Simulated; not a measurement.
AsP:

```
As P
1.0
     1.84263    1.06384    3.32627
    -1.84263    1.06384    3.32627
     0.00000   -2.12769    3.32627
As P
1 1
Direct
  0.77252 0.77252 0.77252
  0.22748 0.22748 0.22748
```

The cell comes from a database or a generator and needn't be the stable form of this composition.

Base run:

```yaml
Program: an electronic-structure code
Functional: HSE06 form with a typed share of exact exchange
Potentials_or_basis: built-in PAW
Cutoff: "420 eV (not typed: the program's choice for these potentials)"
k_mesh: 5 × 5 × 5
Occupations: fermi-dirac, width 0.05 eV
Spin: no spin polarisation
```

Its results: band gap on the k mesh 0.37 eV, indirect (least direct gap 0.89 eV); pressure -1.6 GPa; largest force 0.346 eV/Å.

Q: The run is repeated on the same cell with these changes: share of exact exchange from 0.1 to 0.3. What comes out?

A: Band gap on the k mesh 0.50 eV, indirect (least direct gap 1.03 eV); pressure -3.9 GPa; largest force 0.573 eV/Å.

Caveats: odd divisions of the mesh miss points on the zone boundary, where band edges often lie, so the gap on the mesh can be too wide; the PAW data sets come from PBE, with cores solved anew for the run's functional, which leaves a small shift of forces and pressure; the thresholds are loose for stress.

A k mesh can miss the band edges.

Of two timed runs behind this (inputs of 2 atoms), the shorter took 27 s of wall time and the longer 30 s, on 2 threads of Arm Neoverse N1. Launch command: `dft run input.yaml --threads 2 --pin off --max-ram 5632MiB --backend cpu --events-out ev --progress --plain --runs-dir out`. The hosts were shared, so the times are rough. The program was a development build.
